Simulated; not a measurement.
## Band structure of YB$_{2}$

```
Y B
1.0
     3.30420    0.00000    0.00000
    -1.65210    2.86152    0.00000
     0.00000    0.00000    3.84650
Y B
1 2
Cartesian
  0.0000 0.0000 0.0000
  0.0000 1.9077 1.9232
  1.6521 0.9538 1.9232
```

Atom numbers follow the list: Y1, B2, B3.

The geometry is COD entry 1510853, unchecked; take it as a test cell.

Spin polarisation is left out, and whether a magnetic state lies lower isn't shown here.

Theory: DFT, PBEsol, all-electron LAPW, scalar-relativistic.

Sampling and basis: a Γ-centred 11×11×9 k mesh, Fermi–Dirac smearing of 0.03 eV, basis error target 1 meV/atom, no spin polarisation.

Points in fractions of the reciprocal vectors of this cell: Γ (0, 0, 0), M (0.5, 0, 0), K (0.333, 0.333, 0), A (0, 0, 0.5), L (0.5, 0, 0.5), H (0.333, 0.333, 0.5). The path runs Γ–M–K–Γ–A–L–H–A–L. Energies are in eV from the Fermi level; (×n) counts levels within 4 meV of each other, which need not be degenerate by symmetry.

Task: Metal or insulator at this level of theory?

Result: No gap opens: metallic or semimetallic.

Task: Tabulate bands 15 to 22, counted from the lowest band of the run, along the path.

Result: 
```json
{"k (1/Å)": "0.00", "point": "Γ", "band 15": "-20.62", "band 16": "-10.63", "band 17": "-1.18", "band 18": "-0.70", "band 19": "-0.70", "band 20": "-0.65", "band 21": "5.23", "band 22": "5.41"}
{"k (1/Å)": "0.16", "point": "", "band 15": "-20.63", "band 16": "-10.54", "band 17": "-1.25", "band 18": "-1.04", "band 19": "-0.73", "band 20": "-0.54", "band 21": "4.71", "band 22": "5.10"}
{"k (1/Å)": "0.31", "point": "", "band 15": "-20.67", "band 16": "-10.25", "band 17": "-1.86", "band 18": "-1.42", "band 19": "-0.82", "band 20": "-0.24", "band 21": "3.91", "band 22": "4.93"}
{"k (1/Å)": "0.47", "point": "", "band 15": "-20.71", "band 16": "-9.81", "band 17": "-2.86", "band 18": "-1.64", "band 19": "-0.98", "band 20": "0.04", "band 21": "3.46", "band 22": "5.05"}
{"k (1/Å)": "0.63", "point": "", "band 15": "-20.77", "band 16": "-9.23", "band 17": "-3.91", "band 18": "-1.85", "band 19": "-1.17", "band 20": "0.03", "band 21": "3.73", "band 22": "4.23"}
{"k (1/Å)": "0.78", "point": "", "band 15": "-20.81", "band 16": "-8.54", "band 17": "-4.94", "band 18": "-2.02", "band 19": "-1.35", "band 20": "-0.23", "band 21": "3.55", "band 22": "4.66"}
{"k (1/Å)": "0.94", "point": "", "band 15": "-20.85", "band 16": "-7.75", "band 17": "-5.94", "band 18": "-2.13", "band 19": "-1.47", "band 20": "-0.48", "band 21": "3.12", "band 22": "4.56"}
{"k (1/Å)": "1.10", "point": "M", "band 15": "-20.86", "band 16": "-6.92", "band 17": "-6.85", "band 18": "-2.16", "band 19": "-1.52", "band 20": "-0.57", "band 21": "2.97", "band 22": "4.51"}
{"k (1/Å)": "1.19", "point": "", "band 15": "-20.88", "band 16": "-6.88", "band 17": "-6.83", "band 18": "-2.14", "band 19": "-1.81", "band 20": "-0.30", "band 21": "2.61", "band 22": "4.91"}
{"k (1/Å)": "1.28", "point": "", "band 15": "-20.92", "band 16": "-6.79", "band 17": "-6.78", "band 18": "-2.34", "band 19": "-2.05", "band 20": "0.21", "band 21": "1.97", "band 22": "5.69"}
{"k (1/Å)": "1.37", "point": "", "band 15": "-20.93", "band 16": "-6.70", "band 17": "-6.63", "band 18": "-2.94", "band 19": "-1.91", "band 20": "0.79", "band 21": "1.31", "band 22": "5.09"}
{"k (1/Å)": "1.46", "point": "", "band 15": "-20.92", "band 16": "-6.59", "band 17": "-6.43", "band 18": "-3.55", "band 19": "-1.71", "band 20": "0.69", "band 21": "1.41", "band 22": "4.51"}
{"k (1/Å)": "1.55", "point": "", "band 15": "-20.92", "band 16": "-6.45", "band 17": "-6.21", "band 18": "-4.13", "band 19": "-1.46", "band 20": "0.13", "band 21": "2.07", "band 22": "4.00"}
{"k (1/Å)": "1.64", "point": "", "band 15": "-20.91", "band 16": "-6.28", "band 17": "-6.03", "band 18": "-4.62", "band 19": "-1.15", "band 20": "-0.37", "band 21": "2.71", "band 22": "3.56"}
{"k (1/Å)": "1.73", "point": "K", "band 15": "-20.91", "band 16": "-6.07", "band 17": "-6.07", "band 18": "-4.83", "band 19": "-0.79", "band 20": "-0.79", "band 21": "3.20", "band 22": "3.20"}
{"k (1/Å)": "1.91", "point": "", "band 15": "-20.92", "band 16": "-6.92", "band 17": "-5.55", "band 18": "-4.32", "band 19": "-1.42", "band 20": "0.09", "band 21": "2.72", "band 22": "3.02"}
{"k (1/Å)": "2.09", "point": "", "band 15": "-20.95", "band 16": "-7.91", "band 17": "-4.89", "band 18": "-3.44", "band 19": "-1.76", "band 20": "1.16", "band 21": "2.16", "band 22": "2.56"}
{"k (1/Å)": "2.28", "point": "", "band 15": "-20.89", "band 16": "-8.80", "band 17": "-4.08", "band 18": "-2.49", "band 19": "-1.83", "band 20": "1.30", "band 21": "2.40", "band 22": "2.71"}
{"k (1/Å)": "2.46", "point": "", "band 15": "-20.77", "band 16": "-9.55", "band 17": "-3.13", "band 18": "-1.71", "band 19": "-1.62", "band 20": "0.55", "band 21": "3.15", "band 22": "3.73"}
{"k (1/Å)": "2.64", "point": "", "band 15": "-20.69", "band 16": "-10.13", "band 17": "-2.09", "band 18": "-1.48", "band 19": "-1.01", "band 20": "-0.07", "band 21": "3.82", "band 22": "4.75"}
{"k (1/Å)": "2.82", "point": "", "band 15": "-20.64", "band 16": "-10.50", "band 17": "-1.27", "band 18": "-1.14", "band 19": "-0.75", "band 20": "-0.49", "band 21": "4.64", "band 22": "4.97"}
{"k (1/Å)": "3.00", "point": "Γ", "band 15": "-20.62", "band 16": "-10.63", "band 17": "-1.18", "band 18": "-0.70", "band 19": "-0.70", "band 20": "-0.65", "band 21": "5.23", "band 22": "5.41"}
{"k (1/Å)": "3.12", "point": "", "band 15": "-20.62", "band 16": "-10.57", "band 17": "-1.70", "band 18": "-0.67", "band 19": "-0.67", "band 20": "-0.14", "band 21": "5.08", "band 22": "5.08"}
{"k (1/Å)": "3.23", "point": "", "band 15": "-20.62", "band 16": "-10.37", "band 17": "-2.42", "band 18": "-0.56", "band 19": "-0.56", "band 20": "0.55", "band 21": "4.36", "band 22": "4.36"}
{"k (1/Å)": "3.35", "point": "", "band 15": "-20.61", "band 16": "-10.08", "band 17": "-3.15", "band 18": "-0.39", "band 19": "-0.39", "band 20": "1.25", "band 21": "3.76", "band 22": "3.76"}
{"k (1/Å)": "3.47", "point": "", "band 15": "-20.61", "band 16": "-9.71", "band 17": "-3.83", "band 18": "-0.17", "band 19": "-0.17", "band 20": "1.93", "band 21": "3.28", "band 22": "3.28"}
{"k (1/Å)": "3.58", "point": "", "band 15": "-20.60", "band 16": "-9.34", "band 17": "-4.43", "band 18": "0.06", "band 19": "0.06", "band 20": "2.56", "band 21": "2.93", "band 22": "2.93"}
{"k (1/Å)": "3.70", "point": "", "band 15": "-20.60", "band 16": "-9.04", "band 17": "-4.86", "band 18": "0.27", "band 19": "0.27", "band 20": "2.72", "band 21": "2.72", "band 22": "3.02"}
{"k (1/Å)": "3.82", "point": "A", "band 15": "-20.60", "band 16": "-8.92", "band 17": "-5.02", "band 18": "0.35", "band 19": "0.35", "band 20": "2.65", "band 21": "2.65", "band 22": "2.93"}
{"k (1/Å)": "3.97", "point": "", "band 15": "-20.61", "band 16": "-8.90", "band 17": "-4.87", "band 18": "-0.22", "band 19": "-0.02", "band 20": "2.45", "band 21": "2.99", "band 22": "3.08"}
{"k (1/Å)": "4.13", "point": "", "band 15": "-20.64", "band 16": "-8.83", "band 17": "-4.47", "band 18": "-1.33", "band 19": "-0.69", "band 20": "1.55", "band 21": "3.47", "band 22": "3.50"}
{"k (1/Å)": "4.29", "point": "", "band 15": "-20.69", "band 16": "-8.70", "band 17": "-3.87", "band 18": "-2.50", "band 19": "-1.34", "band 20": "0.71", "band 21": "3.81", "band 22": "4.00"}
{"k (1/Å)": "4.44", "point": "", "band 15": "-20.74", "band 16": "-8.52", "band 17": "-3.59", "band 18": "-3.18", "band 19": "-1.88", "band 20": "0.05", "band 21": "4.09", "band 22": "4.53"}
{"k (1/Å)": "4.60", "point": "", "band 15": "-20.79", "band 16": "-8.30", "band 17": "-4.50", "band 18": "-2.58", "band 19": "-2.27", "band 20": "-0.35", "band 21": "4.35", "band 22": "5.02"}
{"k (1/Å)": "4.76", "point": "", "band 15": "-20.82", "band 16": "-8.09", "band 17": "-5.14", "band 18": "-2.51", "band 19": "-2.22", "band 20": "-0.47", "band 21": "4.59", "band 22": "5.29"}
{"k (1/Å)": "4.91", "point": "L", "band 15": "-20.83", "band 16": "-7.99", "band 17": "-5.39", "band 18": "-2.59", "band 19": "-2.13", "band 20": "-0.45", "band 21": "4.69", "band 22": "5.35"}
{"k (1/Å)": "5.00", "point": "", "band 15": "-20.84", "band 16": "-7.97", "band 17": "-5.42", "band 18": "-2.64", "band 19": "-2.08", "band 20": "-0.47", "band 21": "4.82", "band 22": "5.37"}
{"k (1/Å)": "5.10", "point": "", "band 15": "-20.89", "band 16": "-7.90", "band 17": "-5.52", "band 18": "-2.76", "band 19": "-1.93", "band 20": "-0.50", "band 21": "5.20", "band 22": "5.44"}
{"k (1/Å)": "5.19", "point": "", "band 15": "-20.96", "band 16": "-7.78", "band 17": "-5.70", "band 18": "-2.91", "band 19": "-1.70", "band 20": "-0.56", "band 21": "5.54", "band 22": "5.76"}
{"k (1/Å)": "5.28", "point": "", "band 15": "-21.05", "band 16": "-7.62", "band 17": "-5.93", "band 18": "-3.05", "band 19": "-1.43", "band 20": "-0.62", "band 21": "5.67", "band 22": "6.40"}
{"k (1/Å)": "5.37", "point": "", "band 15": "-21.14", "band 16": "-7.41", "band 17": "-6.22", "band 18": "-3.16", "band 19": "-1.16", "band 20": "-0.70", "band 21": "5.81", "band 22": "6.96"}
{"k (1/Å)": "5.46", "point": "", "band 15": "-21.15", "band 16": "-7.16", "band 17": "-6.53", "band 18": "-3.23", "band 19": "-0.93", "band 20": "-0.77", "band 21": "5.93", "band 22": "7.27"}
{"k (1/Å)": "5.55", "point": "H", "band 15": "-21.15", "band 16": "-6.86", "band 17": "-6.86", "band 18": "-3.25", "band 19": "-0.82", "band 20": "-0.82", "band 21": "5.98", "band 22": "7.40"}
{"k (1/Å)": "5.73", "point": "", "band 15": "-21.16", "band 16": "-7.47", "band 17": "-6.13", "band 18": "-3.17", "band 19": "-1.03", "band 20": "-0.84", "band 21": "5.77", "band 22": "6.99"}
{"k (1/Å)": "5.91", "point": "", "band 15": "-21.00", "band 16": "-7.97", "band 17": "-5.22", "band 18": "-2.91", "band 19": "-1.72", "band 20": "-0.68", "band 21": "5.20", "band 22": "6.27"}
{"k (1/Å)": "6.09", "point": "", "band 15": "-20.86", "band 16": "-8.35", "band 17": "-4.15", "band 18": "-2.61", "band 19": "-2.46", "band 20": "-0.28", "band 21": "4.53", "band 22": "5.51"}
{"k (1/Å)": "6.27", "point": "", "band 15": "-20.75", "band 16": "-8.62", "band 17": "-3.52", "band 18": "-2.94", "band 19": "-1.82", "band 20": "0.38", "band 21": "3.94", "band 22": "4.77"}
{"k (1/Å)": "6.45", "point": "", "band 15": "-20.66", "band 16": "-8.79", "band 17": "-4.30", "band 18": "-1.64", "band 19": "-1.00", "band 20": "1.29", "band 21": "3.47", "band 22": "3.89"}
{"k (1/Å)": "6.63", "point": "", "band 15": "-20.62", "band 16": "-8.89", "band 17": "-4.83", "band 18": "-0.36", "band 19": "-0.13", "band 20": "2.32", "band 21": "3.11", "band 22": "3.15"}
{"k (1/Å)": "6.82", "point": "A", "band 15": "-20.60", "band 16": "-8.92", "band 17": "-5.02", "band 18": "0.35", "band 19": "0.35", "band 20": "2.65", "band 21": "2.65", "band 22": "2.93"}
```

Timing: the run behind this (3 atoms in its input) took 26 s of wall time on one thread of Arm Neoverse V1, with a peak memory of 0.36 GiB. Command: `dft run input.yaml --threads 1 --pin off --max-ram 4096MiB --backend cpu --events-out ev --progress --plain --runs-dir out`. The host was shared, and the program was a development build.
